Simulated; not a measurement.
# In

```xyz
1
Lattice="-1.6297 1.6297 2.4929 1.6297 -1.6297 2.4929 1.6297 1.6297 -2.4929" Properties=species:S:1:pos:R:3 pbc="T T T"
In    0.0000    0.0000    0.0000
```

The cell is the one relaxed in the Materials Project (mp-1055994), not relaxed further here; entries there can be hypothetical.

Spin–orbit coupling is left out, though it moves levels of the heavy atoms by tenths of an eV or more.

These are results of DFT, r2SCAN, all-electron LAPW, scalar-relativistic, not measurements.

The runs use a Γ-centred 14×14×14 k mesh, Fermi–Dirac smearing of 0.03 eV, basis error target 1 meV/atom, no spin polarisation.

```yaml
Pressure_at_this_cell: -0.38 GPa
Band_gap: "none: with an odd electron count and no spin polarisation the bands can't all be full, a metal in this set-up (spin order or a larger cell could open a gap)"
Stress_xx_yy_zz_compression_positive: -0.55, -0.55, -0.04 GPa
Density_of_states_at_the_Fermi_level_0.2_eV_bin: 0.37 states/eV per cell
Volume_per_atom: 26.48 Å³
```

The run behind this took 23 s (wall time) on one thread of Arm Neoverse V1, with a peak memory of 0.41 GiB. Launch command: `dft run input.yaml --threads 1 --pin off --max-ram 2048MiB --backend cpu --events-out ev --progress --plain --runs-dir out`. The host was shared, and the program was a development build.
